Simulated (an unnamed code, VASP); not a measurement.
# Ti2O in VASP and in the unnamed code

```
Ti O
1.0
     2.98718    0.00000    0.00000
    -1.49359    2.58697    0.00000
     0.00000    0.00000    4.75697
Ti O
2 1
Direct
  0.66667 0.33333 0.26515
  0.33333 0.66667 0.73485
  0.00000 0.00000 0.00000
```

Change from the starting cell: uniaxial strain along c, a, b and atoms relaxed: -1.0 %.

Alike in both runs: functional PBE; k mesh 18 × 18 × 10; occupations gaussian, width 0.1 eV; no spin polarisation.

The unnamed code relaxed the structure, and its values are those at the end. VASP's run is a single point on that final structure, the one shown.

|  | VASP | unnamed code |
| --- | --- | --- |
| version | VASP 6.6.1 | unnamed code |
| potentials or method | VASP PAW PBE potentials, release 64 (Ti_sv, O) | scalar-relativistic, plane waves, PAW |
| plane-wave cutoff (eV) | 520 | 420 |
| valence electrons in the cell | 30 | 30 |

```csv
,VASP,unnamed code,unnamed code less VASP
gap on the k mesh at the Fermi level (eV),none,none,-
pressure (GPa),1.2,0.9,-0.29
rms of the force components (eV/Å),0.020,0.000,-0.0201
```

A gap of «none» marks a metal or a gap that the smearing closes. The unnamed code warned: «symmetry_narrowed_by_cell_relaxation».

Caveats: semilocal functionals often make such compounds metallic where correlation or magnetic order opens a gap, which also shifts bond lengths.
